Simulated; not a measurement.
A plane-wave DFT run (scalar-relativistic PAW potentials unless the input names others): input and command.

```yaml
crystal:
  lattice:
    - [0.0, 4.5481927936, 0.0]
    - [-4.5481927936, 0.0, 0.0]
    - [0.0, 0.0, 4.5481927936]
  atoms:
    - { symbol: B, position: [0.5, 1.0, 0.5], spin: 0.125 }
    - { symbol: B, position: [0.0, 0.5, 0.5], spin: 0.125 }
    - { symbol: B, position: [0.5, 0.5, 0.0], spin: 0.125 }
    - { symbol: B, position: [0.0, 1.0, 0.0] }
    - { symbol: P, position: [0.2313190895, 0.7686809105, 0.2313190895], spin: 0.125 }
    - { symbol: P, position: [0.7686809105, 0.2313190895, 0.2313190895], spin: 0.125 }
    - { symbol: P, position: [0.2313190895, 0.2313190895, 0.7686809105], spin: 0.125 }
    - { symbol: P, position: [0.7686809105, 0.7686809105, 0.7686809105], spin: 0.125 }
    - { symbol: P, position: [0.5, 0.5, 0.5], spin: 0.125 }
  host:
    lattice:
      - [0.0, 2.2740963968, 2.2740963968]
      - [2.2740963968, 0.0, 2.2740963968]
      - [2.2740963968, 2.2740963968, 0.0]
    atoms:
      - { symbol: B, position: [0.0, 0.0, 0.0] }
      - { symbol: P, position: [0.25, 0.25, 0.25] }
basis:
  ecutwfc: 420
  xc_grid: 2
kpoints:
  mp_grid: { grid: [0, 3, 3], shift: [0.0, 0.0, 0.0] }
hamiltonian:
  xc: pbe
scf:
  occupations: { method: gaussian, width: 0.01 }
  max_iter: 50
output:
  forces: true
  eigenvalues: true
magnetization:
  spin_polarized: true
```

```bash
dft run input.yaml --threads 4 --pin off --max-ram 10240MiB --backend cpu --events-out ev --progress --plain --runs-dir out
```

Q: Will this input run?

A: The program refuses it, because of a mesh with a zero (kpoints.mp_grid.grid: [3, 3, 3] → [0, 3, 3]). With the sound run's settings it is accepted.

Abridged log:
```
Error: invalid value for `kpoints.mp_grid.grid`: each dimension must be in 1..=255
```